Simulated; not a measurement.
input.yaml

```yaml
crystal:
  lattice:
    - [1.8857684246, -4.9807332469, 0.0]
    - [1.8857684246, 4.9807332469, 0.0]
    - [0.0, 0.0, 3.7700945965]
  atoms:
    - { symbol: Zr, position: [0.3548665384, 0.6451334616, 0.25] }
    - { symbol: Zr, position: [0.6451334616, 0.3548665384, 0.75] }
    - { symbol: Si, position: [0.0785937851, 0.9214062149, 0.25] }
    - { symbol: Si, position: [0.9214062149, 0.0785937851, 0.75] }
basis:
  ecutwfc: 500
kpoints:
  mp_grid: { grid: [12, 12, 12] }
  band_path:
    path:
      - [[0.0, 0.0, 0.0], [-0.5, 0.5, 0.0], [-0.28583688, 0.71416312, 0.0]]
      - [[0.28583688, 0.28583688, 0.0], [0.0, 0.0, 0.0], [0.0, 0.0, 0.5], [0.28583688, 0.28583688, 0.5]]
      - [[-0.28583688, 0.71416312, 0.5], [-0.5, 0.5, 0.5], [-0.5, 0.5, 0.0]]
      - [[0.0, 0.0, 0.0], [0.0, 0.5, 0.0], [0.0, 0.5, 0.5], [0.0, 0.0, 0.5], [-0.5, 0.5, 0.5]]
    npoints: 14
hamiltonian:
  xc: r2scan
scf:
  occupations: { method: gaussian, width: 0.1 }
  n_extra_bands: 10
output:
  forces: true
  stress: true
  eigenvalues: true
  populations: true
  dos: { projected: true, de: 0.02, nscf_kmesh: { grid: [18, 18, 18] } }
  bader: true
  write_density: true
  write_potential: true
  elf: true
  volumetric_format: npy
```

Launched with
```bash
dft run input.yaml --threads 1 --pin off --max-ram 2560MiB --backend cpu --events-out ev --progress --plain --runs-dir out
```

Method: DFT r2SCAN, scalar-relativistic, plane waves, PAW.

Part of what the program printed, abridged (iterations and final results):

```
SCF iter   1: F=—  HF=-9672.054528 eV  |F-HF|=—  |Δ(HF+E_count)|=         —  Δρ=5.93e-3  dr2=2.31e-2  dr2_τ=3.10e-2  ethr=1.77e-3  ⟨swp⟩=5.7  Hψ=38692  notcnv=0  defer=18
SCF iter   2: F=—  HF=-9672.126001 eV  |F-HF|=—  |Δ(HF+E_count)|=   7.15e-2  Δρ=3.86e-3  dr2=9.20e-3  dr2_τ=2.01e-4  ethr=7.21e-5  ⟨swp⟩=2.0  Hψ=17115  notcnv=0  defer=945
SCF iter   3: F=—  HF=-9672.124891 eV  |F-HF|=—  |Δ(HF+E_count)|=   1.11e-3  Δρ=5.81e-4  dr2=4.79e-4  dr2_τ=1.22e-4  ethr=2.88e-5  ⟨swp⟩=2.0  Hψ=10866  notcnv=0  defer=945
SCF iter   4: F=—  HF=-9672.124985 eV  |F-HF|=—  |Δ(HF+E_count)|=   9.43e-5  Δρ=2.76e-4  dr2=1.09e-4  dr2_τ=2.10e-6  ethr=1.50e-6  ⟨swp⟩=2.2  Hψ=9318  notcnv=0  defer=945
SCF iter   5: F=—  HF=-9672.124977 eV  |F-HF|=—  |Δ(HF+E_count)|=   8.47e-6  Δρ=6.77e-5  dr2=3.38e-6  dr2_τ=5.30e-8  ethr=3.41e-7  ⟨swp⟩=2.0  Hψ=9113  notcnv=0  defer=945
SCF iter   6: F=—  HF=-9672.124977 eV  |F-HF|=—  |Δ(HF+E_count)|=   2.10e-7  Δρ=1.54e-5  dr2=2.27e-7  dr2_τ=9.65e-9  ethr=1.06e-8  ⟨swp⟩=2.3  Hψ=9479  notcnv=0  defer=945
SCF iter   7: F=-9672.124977 eV  HF=-9672.124977 eV  |F-HF|=2.11e-9  |Δ(HF+E_count)|=   6.54e-8  Δρ=3.47e-6  dr2=7.18e-9  dr2_τ=3.23e-10  ethr=3.13e-10  ⟨swp⟩=13.1  Hψ=51239  notcnv=0
SCF 1 converged in 7 iterations: F = -9672.124977 eV  dr2 = 7.18e-9
SCF converged after 7 iterations
Free energy (F): -9672.124977 eV
Harris-Foulkes:  -9672.124977 eV  (|F-HF|=2.11e-9)
Internal energy: -9672.119784 eV  (E = F + TS)
E sigma→0 (E₀):  -9672.122380 eV
Entropy (-TS):   -0.005194 eV (-1.298 meV/atom)
Fermi energy:    13.635764 eV
--- Per-component energies (eV) ---
  E_band       = -170.305734
  E_kinetic    = 751.242418
  E_local      = -1336.681704  (includes V_loc(G=0)·N_el)
  E_nonlocal   = 207.447142
  E_hartree    = 436.161857
  E_xc         = -418.073977
  E_vxc        = -527.002812  (∫ρ·V_xc dr)
  E_paw        = -6980.774312  (= ΣΔE_a)
  E_vpaw       = -166.543465  (= ΣTr[D̂ρ^β])
  E_aug_tail   = 0.000029  (compensation charges beyond the density's cutoff)
  E_vtau       = 28.910273  (kinetic-family band-sum trace: ∫τ·v_τ [+ j·A + Jᵃ·Aᵃ] dr)
  E_ewald      = -2330.958888
  E_core_change = -0.482349  (= ΣΔE_core)
  E_smearing   = -0.005194  (= −TS)
--- Forces (eV/Å), atoms counted from 1 ---
  atom   1  Zr     0.00000000    -0.03315038     0.00000000
  atom   2  Zr     0.00000000     0.03315038     0.00000000
  atom   3  Si     0.00000000     0.09732312     0.00000000
  atom   4  Si     0.00000000    -0.09732312     0.00000000
--- Stress (GPa, compression-positive) ---
       -0.550398       0.000000       0.000000
        0.000000      -0.709821       0.000000
        0.000000       0.000000      -0.973108
  P = ⅓ Tr σ = -0.7444 GPa (-7.444 kbar)
--- Band table (eV; the first three rows and the last of 301) ---
  k-point 0: bands = ["-36.8855", "-36.8091", "-14.4570", "-14.2980", "-14.2712", "-14.1534", "-14.0700", "-14.0459", "1.5556", "6.3162", "9.9261", "10.8455", "10.9341", "10.9589", "12.8277", "14.0912", "14.1221", "14.8050", "15.1326", "15.6983", "16.1096", "17.1817", "17.2627", "18.6360", "20.0183", "20.0382"]
  k-point 1: bands = ["-36.8837", "-36.8099", "-14.4496", "-14.3047", "-14.2682", "-14.1543", "-14.0836", "-14.0511", "1.6387", "6.3502", "9.9855", "10.0395", "10.9213", "11.6099", "12.7065", "13.5848", "14.0662", "14.8697", "15.5258", "15.6330", "16.2113", "17.4483", "17.5464", "18.6815", "19.3013", "20.0436"]
  k-point 2: bands = ["-36.8786", "-36.8124", "-14.4284", "-14.3221", "-14.2595", "-14.1574", "-14.1208", "-14.0668", "1.8845", "6.4030", "9.2014", "10.1520", "10.8279", "12.1025", "12.3415", "12.8151", "14.0273", "15.0572", "15.6102", "15.9602", "16.4103", "18.0404", "18.3805", "18.7320", "18.8224", "20.0139"]
  k-point 300: bands = ["-36.8399", "-36.8399", "-14.5070", "-14.5070", "-14.1975", "-14.1975", "-14.0607", "-14.0607", "4.6008", "4.6008", "8.4825", "8.4825", "11.4953", "11.4953", "12.3463", "12.3463", "14.2819", "14.2819", "15.1340", "15.1340", "16.8815", "16.8815", "19.7044", "19.7044", "21.5239", "21.5239"]
--- Löwdin populations: 4 sites ---
  site symbol q [e]
     0     Zr     11.7027
     1     Zr     11.7027
     2     Si      4.1712
     3     Si      4.1712
  spilling = 0.007878 (of n_electrons = 32.000000)
--- Bader charges: 4 sites ---
  site symbol charge [e]  shift [e]
     0     Zr      1.3278     0.0001
     1     Zr      1.3278     0.0001
     2     Si     -1.3279     0.0001
     3     Si     -1.3278     0.0001
  estimated error of the sums over rays = 6.7e-4 e
```

Self-consistency was reached.

Time: 4.1 min on 1 thread of Intel(R) Xeon(R) Platinum 8259CL CPU @ 2.50GHz (Skylake/Cascade Lake), on a shared host, peak memory 1.6 GiB.